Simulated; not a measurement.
TlBr under changes of volume

One of the cells (31.522 Å³/atom); the others are scaled copies at fixed shape and fractional positions:

```xyz
2
Lattice="3.9800 0.0000 0.0000 0.0000 3.9800 0.0000 0.0000 0.0000 3.9800" Properties=species:S:1:pos:R:3 pbc="T T T"
Tl    0.0000    0.0000    0.0000
Br    1.9900    1.9900    1.9900
```

```yaml
Program: an electronic-structure code
Functional: B3LYP5
Potentials_or_basis: built-in PAW
Cutoff: "420 eV (not typed: the program's choice for these potentials)"
k_mesh: 4 × 4 × 4
Occupations: fermi-dirac, width 0.05 eV
Spin: no spin polarisation
```

| volume (Å³/atom) | energy over the lowest point (meV/atom) | pressure (GPa) | gap on the mesh (eV) |
| --- | --- | --- | --- |
| 29.631 | 73.32 | 5.2 | 2.86 |
| 30.262 | 54.45 | 4.4 | 2.92 |
| 30.892 | 38.57 | 3.7 | 2.98 |
| 31.522 | 25.48 | 3.0 | 3.04 |
| 32.153 | 14.85 | 2.4 | 3.10 |
| 32.783 | ? | ? | ? |
| 33.414 | 0.00 | 1.4 | 3.19 |

Task: What does the run at 32.783 Å³/atom give?

Result: Energy over the lowest point 6.44 meV/atom; pressure 1.9 GPa; gap on the mesh 3.15 eV.

Worked out: A Birch-Murnaghan fit of order 3 (a polynomial in V^(-2/3)) to the other rows has no minimum within the range. It gives 6.42 meV/atom at 32.783 Å³/atom, against the run's 6.44, and -dE/dV = 1.9 GPa, against 1.9. A straight line through the other rows of the gap, of slope 2.79 eV per unit of ln V (its deformation potential), gives 3.15 eV, against the run's 3.15.

Energies are extrapolated to zero smearing.

Caveats: spin-orbit coupling is left out, which as a rule narrows the gap of such compounds by several tenths of an eV; the PAW data sets come from PBE, with cores solved anew for the run's functional, which leaves a small shift of forces and pressure; the thresholds are loose for stress.

A mesh can miss the band edges.

Timing: 7 timed runs behind this (B3LYP5 single point; inputs of 2 atoms) needed 9.8 to 12 s of wall time each (median 11 s), on 2 threads of Arm Neoverse V1. Launch command: `dft run input.yaml --threads 2 --pin off --max-ram 5632MiB --backend cpu --events-out ev --progress --plain --runs-dir out`. The hosts were shared, and the program was a development build.
